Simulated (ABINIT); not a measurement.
Here is an ABINIT 10.8.3 (patched build) calculation.

run.abi

```
# Pseudopotentials
pp_dirpath "./"
pseudos "Hf.upf, S.upf"

# Structure
acell 6.8779684858 6.8779684858 11.4433545989
rprim
     1.0000000000     0.0000000000     0.0000000000
    -0.5000000000     0.8660254038     0.0000000000
     0.0000000000     0.0000000000     1.0000000000
ntypat 2
znucl 72 16
natom 3
typat 1 2 2
xred
     0.0000000000     0.0000000000     0.0000000000
     0.3333333333     0.6666666667     0.2360479500
     0.6666666667     0.3333333333     0.7639520500

# Plane-wave basis
ecut 25.0

# k points
kptopt 1
ngkpt 6 6 4
nshiftk 1
shiftk 0.0 0.0 0.0

# Exchange and correlation
ixc 11

# Bands and occupations
nband 16
occopt 3
tsmear 0.05 eV

# SCF cycle
nstep 100
tolvrs 1.0e-10

# Output
iomode 3
prtwf 0
prtden 0
prteig 0
prtebands 0
enunit 1
prtvol 2
```

Potentials or basis: PseudoDojo NC SR PBE v0.4.1 standard.

Launch:

```console
$ abinit run.abi > log 2>&1
```

**Question.** Predict the largest force.

**Answer.** 0.189 eV/Å.

**Question.** Predict the band gap on the k mesh.

**Answer.** 1.24 eV, indirect (least direct gap 2.00 eV).

Forces on the atoms (eV/Å):
```
Hf   0.000  0.000  0.000
S    0.000  0.000  0.189
S    0.000  0.000 -0.189
```

Caveat: spin-orbit coupling is left out, which moves the levels of the heavy elements.

**Measured values to compare with.**

From “Stress-Tuned Optical Transitions in Layered 1T-MX2 (M= Hf, Zr, Sn; X= S, Se) Crystals”, 2022, arxiv:2210.12074, for a bulk crystal of HfS2: band gap 1.96 eV (indirect).

A measured gap of HfS2 is 1.96 eV (indirect; quoted in “Stress-Tuned Optical Transitions in Layered 1T-MX2 (M= Hf, Zr, Sn; X= S, Se) Crystals”, 2022, arxiv:2210.12074); the calculated 1.24 eV misses it by -0.72 eV. Spin-orbit coupling on Hf is left out. The value is that of PBE on a finite k mesh, which can miss the band edges, without temperature or zero-point motion. Semilocal functionals fall short of measured gaps as a rule. The cell is a database's relaxed one, not the measured one, which moves gaps too.

The PBE single point behind this (3 atoms in its input) needed 25 s on one thread of Intel Xeon 6975P-C (Granite Rapids). The host was shared, so the time is rough.
